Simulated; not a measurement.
BeS: frozen-core PAW against all-electron methods

```
Be S
1.0
     0.00000    2.42500    2.42500
     2.42500    0.00000    2.42500
     2.42500    2.42500    0.00000
Be S
1 1
Cartesian
  0.0000 0.0000 0.0000
  3.6375 3.6375 3.6375
```

Atoms are numbered in the order listed.

The cell is COD entry 9008836, as deposited and not checked against the literature; nothing was relaxed. It is an old determination, and later ones may differ.

Levels of theory: DFT, r2SCAN, PAW with the program's default frozen-core files, scalar-relativistic; DFT, r2SCAN, all-electron LAPW, scalar-relativistic.

For PAW: a Γ-centred 9×9×9 k mesh, Fermi–Dirac smearing of 0.02 eV, cutoff 500 eV, no spin polarisation; the PAW files were made with PBE, and the program remakes their frozen cores for this functional. LAPW targets a basis error of 0.25 meV/atom. The runs share mesh, smearing and spin set-up. Plane-wave (PAW) pressures include the program's estimate of the Pulay term.

Stress and pressure are positive in compression.

Levels count from the top of the valence band.

PAW results:

```
                      quantity     PAW
                pressure (GPa)    1.14
                 band gap (eV)   3.564
highest filled level at X (eV)  -2.717
  lowest empty level at X (eV)   3.564
highest filled level at W (eV)  -3.411
  lowest empty level at W (eV)   6.952
```

(1) What does all-electron LAPW give for the same quantities?

## Answers

(1) 
```tsv
quantity	LAPW
pressure (GPa)	1.18
band gap (eV)	3.563
highest filled level at X (eV)	-2.717
lowest empty level at X (eV)	3.563
highest filled level at W (eV)	-3.411
lowest empty level at W (eV)	6.953
```

Timing: of two timed runs behind this (inputs of 2 atoms), the shorter took 2.6 s of wall time and the longer 4.6 s, on one thread of Intel Xeon 6975P-C (Granite Rapids). Launch command: `dft run input.yaml --threads 1 --pin off --max-ram 2048MiB --backend cpu --events-out ev --progress --plain --runs-dir out`. The hosts were shared, so the times are rough. The program was a development build.
